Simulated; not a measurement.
# LiMg (Pm-3m): a series of runs

Runs on LiMg. Level: PBEsol. Tasks: relaxation of cell and atoms.

All numbers are computed with an electronic-structure code; they aren't measurements. Logs are shortened: lines on timing, memory, paths and dates and some standing lists are left out, and cuts for length are marked.

## Step 1: The crystal as given

The structure is cubic, space group Pm-3m (No. 221). Conventional cell: a = 3.415 Å, b = 3.415 Å, c = 3.415 Å, α = 90.00°, β = 90.00°, γ = 90.00°. Mg (site symmetry m-3m) is surrounded by 8 Li at 2.96 Å. Li (site symmetry m-3m) has 8 Mg at 2.96 Å as nearest neighbours.

The cell comes from a database or a generator and needn't be the stable form of this composition.

## Step 2: Relaxation of cell and atoms, PBEsol

input.yaml

```yaml
crystal:
  lattice:
    - [3.415326, 0.0, 0.0]
    - [0.0, 3.415326, 0.0]
    - [0.0, 0.0, 3.415326]
  atoms:
    - { symbol: Mg, position: [0.5, 0.5, 0.5] }
    - { symbol: Li, position: [0.0, 0.0, 0.0] }
hamiltonian:
  xc: pbesol
  pseudopotentials: { kind: paw }
kpoints:
  mp_grid: { grid: [8, 8, 8] }
scf:
  occupations: { method: fermi_dirac, width: 0.05 }
output:
  forces: true
  stress: true
  eigenvalues: true
  write_density: true
  write_potential: true
  elf: true
  volumetric_format: npy
relax:
  f_tol: 0.01
  max_steps: 40
  cell: { stress_tol: 0.05 }
```

Potentials or basis: built-in PAW.

The run is started by

```
> dft run input.yaml --threads 2 --pin off --max-ram 5632MiB --backend cpu --events-out ev --progress --plain --runs-dir out
```

The log of the run:

```text
Warning: RAYON_NUM_THREADS=2 ignored (pool sized by the plan → 2); use --threads N
Engine: dft, aarch64-unknown-linux-gnu
Pseudopotentials: kind: paw
Pseudopotential: Mg, paw, valence charge 10, recommended cutoff 420 eV (normal), Mg.paw
Pseudopotential: Li, paw, valence charge 3, recommended cutoff 420 eV (normal), Li.paw
Functional definition: PBEsol
  exchange = pbesol_x
  correlation = pbesol_c
Crystal: 2 atoms, lattice volume = 39.838 Å³
Basis set: ecut = 420 eV, 751 PW (Γ), exchange–correlation on 48×48×48 points (8 copies of the dense FFT grid, shifted against one another)
Bands: 11, of which v1, the nominal top of the filled ones, is band 7 counted from 1 (6 counted from 0)
Symmetry: 48 space group operations
Space group: Pm-3m (ITA 221), of the structure as read, at distance tolerance 3.4e-5 Å
k-points: 35 of 512
Non-local potential: Mg, projectors of the file, l = 0: 3, l = 1: 2, l = 2: 1
Non-local potential: Li, projectors of the file, l = 0: 3, l = 1: 2, l = 2: 1
PAW form: soft (Blöchl's): semilocal exchange-correlation on the pseudo side does not see the compensation charge
PAW frozen core: Mg, regenerated for the run's functional, and the local potential with it (the file was generated under x = pbe(κ = 0.804, μ = 0.2195149727645171), c = pbe(β = 0.06672455060314922))
PAW one-centre angular grid: Mg, 110 points (default); XC on 64 Gauss nodes
PAW one-centre angular grid: Li, 110 points (default); XC on 64 Gauss nodes
Initial density: superposition of atomic densities (neutral atoms: chi_scale 0, normalization atom), corrected by the library's trained network
Initial wavefunctions: pseudopotential atomic-orbital guess
Functional: x = pbesol(κ = 0.804, μ = 0.12345679012345678), c = pbesol(β = 0.046)
SCF iter   1: F=—  HF=-2115.180896 eV  |F-HF|=—  |Δ(HF+E_count)|=         —  Δρ=1.71e-3  dr2=5.70e-4  ethr=1.77e-3  ⟨swp⟩=5.3  Hψ=2323  notcnv=0
preconditioner: auto → none  [insulator: Δε(μ)=0.190 eV  Ē_g=7.463 eV  σ=0.050 eV  W_gap=0.74  n_scr=6 (ndim 8)  ℏωp=10.2 eV  f_vac=0.000  D(μ)=0.62/eV (n_scr^D=0)  ε∞_Penn≈2.9]
SCF iter   2: F=—  HF=-2115.179692 eV  |F-HF|=—  |Δ(HF+E_count)|=   1.20e-3  Δρ=6.02e-4  dr2=7.77e-5  ethr=4.38e-6  ⟨swp⟩=3.0  Hψ=924  notcnv=0
SCF iter   3: F=—  HF=-2115.179557 eV  |F-HF|=—  |Δ(HF+E_count)|=   1.35e-4  Δρ=9.28e-5  dr2=1.29e-6  ethr=5.98e-7  ⟨swp⟩=2.0  Hψ=601  notcnv=0  defer=1
SCF iter   4: F=—  HF=-2115.179533 eV  |F-HF|=—  |Δ(HF+E_count)|=   2.38e-5  Δρ=7.87e-5  dr2=7.97e-7  ethr=9.93e-9  ⟨swp⟩=2.0  Hψ=602  notcnv=0  defer=1
SCF iter   5: F=—  HF=-2115.179532 eV  |F-HF|=—  |Δ(HF+E_count)|=   9.26e-7  Δρ=3.52e-5  dr2=1.56e-7  ethr=6.13e-9  ⟨swp⟩=2.0  Hψ=553  notcnv=0  defer=1
SCF iter   6: F=-2115.179532 eV  HF=-2115.179532 eV  |F-HF|=1.91e-8  |Δ(HF+E_count)|=   2.12e-7  Δρ=8.09e-6  dr2=8.49e-9  ethr=7.69e-10  ⟨swp⟩=7.7  Hψ=2041  notcnv=0
SCF 1 converged in 6 iterations: F = -2115.179532 eV  dr2 = 8.49e-9
relax step   1: F+E_penalty+E_count = -2115.17953166 eV  Δ(F+E_penalty+E_count) = +0.000e0 eV  max|allowed force component| = 9.673e-29 eV/Å  Δτ_max = 0.0000 Å  P = -0.061 GPa  Ω = 39.838 Å³  (6 SCF iters, dr2 threshold 1.00e-7 eV, accepted)
Crystal: 2 atoms, lattice volume = 39.750 Å³
Initial density: handed on by an earlier stage of this run
Initial wavefunctions: those handed on with the density
iter 1 solved again at ethr=4.47e-9 eV; its pass at ethr=3.10e-3 eV (dr2=5.81e-7 eV) is discarded
SCF iter   1: F=—  HF=-2115.179576 eV  |F-HF|=—  |Δ(HF+E_count)|=         —  Δρ=2.89e-5  dr2=5.74e-7  ethr=4.47e-9  ⟨swp⟩=2.0  Hψ=3156  notcnv=0
preconditioner: auto → none  [insulator: Δε(μ)=0.190 eV  Ē_g=7.472 eV  σ=0.050 eV  W_gap=0.74  n_scr=6 (ndim 8)  ℏωp=10.2 eV  f_vac=0.000  D(μ)=0.62/eV (n_scr^D=0)  ε∞_Penn≈2.9]
SCF iter   2: F=—  HF=-2115.179551 eV  |F-HF|=—  |Δ(HF+E_count)|=   2.54e-5  Δρ=9.68e-6  dr2=7.03e-8  ethr=4.41e-9  ⟨swp⟩=2.0  Hψ=447  notcnv=0
SCF iter   3: F=-2115.179551 eV  HF=-2115.179551 eV  |F-HF|=8.42e-10  |Δ(HF+E_count)|=   6.52e-8  Δρ=1.44e-6  dr2=6.25e-10  ethr=7.04e-11  ⟨swp⟩=6.9  Hψ=1591  notcnv=0
SCF 2 converged in 3 iterations: F = -2115.179551 eV  dr2 = 6.25e-10
relax step   2: F+E_penalty+E_count = -2115.17955078 eV  Δ(F+E_penalty+E_count) = -1.913e-5 eV  max|allowed force component| = 3.168e-30 eV/Å  Δτ_max = 0.0000 Å  P = -0.002 GPa  Ω = 39.750 Å³  energy of the carried Pulay correction = +1.871e-6 eV  (3 SCF iters, dr2 threshold 9.16e-9 eV, accepted)
Initial wavefunctions: pseudopotential atomic-orbital guess (no wavefunctions were taken with the density)
iter 1 solved again at ethr=1.96e-8 eV; its pass at ethr=3.10e-3 eV (dr2=2.54e-6 eV) is discarded
SCF iter   1: F=—  HF=-2115.179574 eV  |F-HF|=—  |Δ(HF+E_count)|=         —  Δρ=1.87e-6  dr2=9.62e-10  ethr=1.96e-8  ⟨swp⟩=3.6  Hψ=3417  notcnv=0
SCF iter   2: F=—  HF=-2115.179549 eV  |F-HF|=—  |Δ(HF+E_count)|=   2.42e-5  Δρ=5.39e-7  dr2=5.74e-11  ethr=7.40e-12  ⟨swp⟩=2.7  Hψ=678  notcnv=0
SCF iter   3: F=—  HF=-2115.179549 eV  |F-HF|=—  |Δ(HF+E_count)|=  1.51e-10  Δρ=2.04e-7  dr2=9.69e-12  ethr=1.00e-12  ⟨swp⟩=5.9  Hψ=1762  notcnv=0
SCF iter   4: F=-2115.179549 eV  HF=-2115.179549 eV  |F-HF|=9.09e-13  |Δ(HF+E_count)|=  1.36e-11  Δρ=4.17e-8  dr2=2.69e-13  ethr=1.00e-12  ⟨swp⟩=4.9  Hψ=1247  notcnv=0
SCF 3 converged in 4 iterations: F = -2115.179549 eV  dr2 = 2.69e-13
relax step   3: F+E_penalty+E_count = -2115.17954940 eV  Δ(F+E_penalty+E_count) = +1.387e-6 eV  max|allowed force component| = 6.313e-30 eV/Å  Δτ_max = 0.0000 Å  P = -0.002 GPa  Ω = 39.750 Å³  stress off target by 2.20e-3 GPa  SCF on the basis re-selected at this cell (its energy is not comparable with the rows above)  (4 SCF iters)
basis re-selected at this cell: Δ(F+E_penalty+E_count) = +1.387e-6 eV, ΔP = +0.000 GPa vs the last step (what re-selecting the basis moved, of the pressure what is left beyond the Pulay correction that the steps carried, after the strain that the cell walked since its last selection, with what the two solves' SCF thresholds leave and, on support functions, any second-order correction that the steps lacked; it is no measure of the basis error at this ecutwfc). This SCF's stress stands 2.20e-3 GPa from its target on what of the cell is left free (relax.cell.stress_tol is 5.00e-2 GPa) and its largest allowed force component is 6.31e-30 eV/Å (relax.f_tol is 1.00e-2 eV/Å): within both
SCF converged after 4 iterations
Free energy (F): -2115.179549 eV
Harris-Foulkes:  -2115.179549 eV  (|F-HF|=9.09e-13)
Internal energy: -2115.173655 eV  (E = F + TS)
E sigma→0 (E₀):  -2115.176602 eV
Entropy (-TS):   -0.005894 eV (-2.947 meV/atom)
Fermi energy:    3.683510 eV
--- Per-component energies (eV) ---
  E_band       = -454.051057
  E_kinetic    = 96.455542
  E_local      = -1838.124832  (includes V_loc(G=0)·N_el)
  E_nonlocal   = 63.289398
  E_hartree    = 656.306133
  E_xc         = -38.256783
  E_vxc        = -49.593919  (∫ρ·V_xc dr)
  E_paw        = -300.954295  (= ΣΔE_a)
  E_vpaw       = -38.689540  (= ΣTr[D̂ρ^β])
  E_aug_tail   = 0.000017  (compensation charges beyond the density's cutoff)
  E_ewald      = -753.947696
  E_core_change = 0.058862  (= ΣΔE_core)
  E_smearing   = -0.005894  (= −TS)
  E_closure    = -0.000000  (closes the sum)
  Σ components = -2115.179549   (vs F -2115.179549, Δ=0.00e0)
--- Forces (eV/Å), atoms counted from 1 ---
  atom   1  Mg    -0.00000000     0.00000000    -0.00000000
  atom   2  Li     0.00000000    -0.00000000    -0.00000000
  max |Σ_I F_I| component: 1.26e-29 eV/Å
--- Stress (GPa, compression-positive) ---
       -0.002196       0.000000       0.000000
        0.000000      -0.002196       0.000000
        0.000000       0.000000      -0.002196
  P = ⅓ Tr σ = -0.0022 GPa (-0.022 kbar)
--- Band table (eV; the first three rows and the last of 35) ---
  k-point 0: bands = ["-71.7267", "-41.6904", "-38.6640", "-38.6640", "-38.6640", "-1.8177", "8.8963", "8.8963", "8.8963", "9.6989", "9.6989"]
  k-point 1: bands = ["-71.7267", "-41.6902", "-38.6651", "-38.6639", "-38.6639", "-1.6414", "6.8364", "9.0765", "9.0765", "9.8915", "11.8001"]
  k-point 2: bands = ["-71.7266", "-41.6895", "-38.6678", "-38.6637", "-38.6637", "-1.1196", "4.6726", "9.6135", "9.6135", "10.4613", "13.6553"]
  k-point 34: bands = ["-71.7257", "-41.6846", "-38.6703", "-38.6703", "-38.6703", "6.0920", "6.0920", "6.0920", "6.4086", "6.4086", "6.4086"]
--- Relaxed structure (2 steps of the walk, 2 accepted, 1 SCFs on fresh bases) ---
  F+E_penalty+E_count = -2115.17954940 eV   max|allowed force component| = 6.313e-30 eV/Å   (the final SCF, on the basis selected at the relaxed cell)
  cell:  # Å, volume = 39.7501 Å³
    - [3.412815059501539, -3.209883240645393e-35, -3.209883240645393e-35]
    - [-3.209883240645393e-35, 3.412815059501539, -3.209883240645393e-35]
    - [-3.209883240645393e-35, -3.209883240645393e-35, 3.412815059501539]
  atoms:
    - { symbol: Mg, position: [0.5, 0.5, 0.5] }
    - { symbol: Li, position: [-1.292289361509682e-35, 1.608611746708759e-86, -2.3496170209266945e-36] }
```

rho_z.tsv:

```text
# z_ang	rho[e/angstrom^3]
# format = dft-planar-average/11
# lattice	3.412815060	-0.000000000	-0.000000000
# lattice	-0.000000000	3.412815060	-0.000000000
# lattice	-0.000000000	-0.000000000	3.412815060
# sites	2
# site	12	1.706407530	1.706407530	1.706407530
# site	3	-0.000000000	0.000000000	-0.000000000
0.000000	3.592169e-1
0.142201	3.122008e-1
0.284401	2.098745e-1
0.426602	1.241712e-1
0.568803	8.799963e-2
0.711003	8.298313e-2
[... 16 lines left out ...]
3.128414	2.098745e-1
3.270614	3.122008e-1
```

v_z.tsv:

```text
# z_ang	v_es[eV]	v_tot[eV]
# format = dft-planar-average/11
# xc	pbesol
# density_cutoff_ev	1680
# datasets	Mg=:simpson_from_first_knot:soft:shift=-930636	Li=:simpson_from_first_knot:soft
# lattice	3.412815060	-0.000000000	-0.000000000
# lattice	-0.000000000	3.412815060	-0.000000000
# lattice	-0.000000000	-0.000000000	3.412815060
# sites	2
# site	12	1.706407530	1.706407530	1.706407530
# site	3	-0.000000000	0.000000000	-0.000000000
0.000000	1.603195e0	-6.178044e0
0.142201	1.784374e0	-5.951317e0
0.284401	2.243922e0	-5.365894e0
0.426602	2.799359e0	-4.644939e0
0.568803	3.272467e0	-4.057241e0
0.711003	3.439580e0	-3.878148e0
[... 16 lines left out ...]
3.128414	2.243922e0	-5.365894e0
3.270614	1.784374e0	-5.951317e0
```

Wall time 1.7 s (2 threads of Arm Neoverse V2, shared host); peak memory 0.28 GiB.

What came out:

- Free energy: -2115.1795 eV
- Relaxed volume: 19.88 Å³/atom
- Relaxed cell: a = 3.413 Å, b = 3.413 Å, c = 3.413 Å, α = 90.00°, β = 90.00°, γ = 90.00°
- Space group after relaxing (to 0.05 Å): Pm-3m (No. 221)
- Energy gained by relaxing: 0.0 meV/atom
- Ionic steps: 3
- Pressure after relaxing: 0.0 GPa
- Band gap on the k mesh: none (metal or under the smearing width)

Final structure:
```
CELL_PARAMETERS angstrom
3.41282 0.00000 0.00000
0.00000 3.41282 0.00000
0.00000 0.00000 3.41282
ATOMIC_POSITIONS crystal
Mg 0.50000 0.50000 0.50000
Li 0.00000 0.00000 0.00000
```

Levels at points of the mesh, in eV from the Fermi level:
```tsv
k point	band 2	band 3	band 4	band 5	band 6	band 7	band 8	band 9	band 10	band 11
(0.00, 0.00, 0.00)	-45.37	-42.35	-42.35	-42.35	-5.50	5.21	5.21	5.21	6.02	6.02
(0.00, 0.00, -0.50)	-45.37	-42.36	-42.35	-42.35	-3.25	-1.90	7.61	7.61	8.41	8.79
(0.00, -0.50, -0.50)	-45.37	-42.35	-42.35	-42.35	-0.48	-0.48	0.42	2.27	10.14	11.51
(-0.50, -0.50, -0.50)	-45.37	-42.35	-42.35	-42.35	2.41	2.41	2.41	2.73	2.73	2.73
```

Caveat: the plane-wave basis is chosen anew once the cell has moved, so the energies of steps on either side of that aren't comparable; the PAW data sets come from PBE, with cores solved anew for the run's functional, which leaves a small shift of forces and pressure.

(Part 1 of 2 ends here.)
